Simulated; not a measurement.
Here is a calculation.

The input input.yaml:

```yaml
crystal:
  lattice:
    - [4.520648, 0.0, 0.0]
    - [0.0, 4.520648, 0.0]
    - [0.0, 0.0, 4.317712]
  atoms:
    - { symbol: Cu, position: [0.0, 0.0, 0.0] }
    - { symbol: Cl, position: [0.0, 0.5, 0.0] }
    - { symbol: Cl, position: [0.5, 0.0, 0.0] }
hamiltonian:
  xc: r2scan
  pseudopotentials: { kind: paw }
kpoints:
  mp_grid: { grid: [6, 6, 6] }
  band_path:
    path:
      - [[0.0, 0.0, 0.0], [0.0, 0.5, 0.0], [0.5, 0.5, 0.0], [0.0, 0.0, 0.0], [0.0, 0.0, 0.5], [0.0, 0.5, 0.5], [0.5, 0.5, 0.5], [0.0, 0.0, 0.5]]
      - [[0.0, 0.5, 0.0], [0.0, 0.5, 0.5]]
      - [[0.5, 0.5, 0.0], [0.5, 0.5, 0.5]]
    npoints: 14
scf:
  occupations: { method: fermi_dirac, width: 0.05 }
  n_extra_bands: 7
output:
  forces: true
  stress: true
  eigenvalues: true
  fatbands: false
```

Potentials or basis: built-in PAW.

The run is started by

```sh
$ dft run input.yaml --threads 2 --pin off --max-ram 5632MiB --backend cpu --events-out ev --progress --plain --runs-dir out
```

Question: What does it give for the band gap on the k mesh?

Answer: None (metal or under the smearing width).

Question: What does it give for the pressure?

Answer: -0.8 GPa.

Levels at the corners of the path, in eV from the Fermi level:
```tsv
point	band 13	band 14	band 15	band 16	band 17	band 18	band 19	band 20	band 21	band 22
Γ	-1.82	-1.71	-0.99	-0.81	-0.81	3.12	6.64	9.96	10.80	11.07
X	-1.71	-1.62	-0.77	-0.70	-0.50	6.28	8.04	8.82	9.57	10.30
M	-1.20	-0.48	-0.48	0.12	1.83	7.16	8.07	8.47	8.47	10.11
Γ	-1.82	-1.71	-0.99	-0.81	-0.81	3.12	6.64	9.96	10.80	11.07
Z	-1.82	-1.59	-1.33	-0.78	-0.78	3.99	7.12	9.53	9.81	9.81
R	-1.71	-1.63	-0.72	-0.67	-0.62	5.91	7.78	8.92	10.59	11.04
A	-1.16	-0.69	-0.69	0.14	1.84	4.51	7.96	9.39	9.39	10.64
Z	-1.82	-1.59	-1.33	-0.78	-0.78	3.99	7.12	9.53	9.81	9.81
X	-1.71	-1.62	-0.77	-0.70	-0.50	6.28	8.04	8.82	9.57	10.30
R	-1.71	-1.63	-0.72	-0.67	-0.62	5.91	7.78	8.92	10.59	11.04
M	-1.20	-0.48	-0.48	0.12	1.83	7.16	8.07	8.47	8.47	10.11
A	-1.16	-0.69	-0.69	0.14	1.84	4.51	7.96	9.39	9.39	10.64
```

Caveat: an odd number of electrons without spin polarisation forces a metal; a magnetic or distorted state may lie lower; the run has no spin polarisation; semilocal functionals often make such compounds metallic where correlation or magnetic order opens a gap, which also shifts bond lengths; the PAW data sets come from PBE, with cores solved anew for the run's functional, which leaves a small shift of forces and pressure. With open d or f shells a metallic result of r2SCAN can be an artefact of self-interaction; +U or a hybrid may open a gap.

Time and hardware: the r2SCAN band structure behind this (3 atoms in its input) took 16 s of wall time on 2 threads of AMD EPYC 7R43 (Zen 3), with a peak memory of 0.59 GiB. The host was shared with other jobs. The program was a development build.
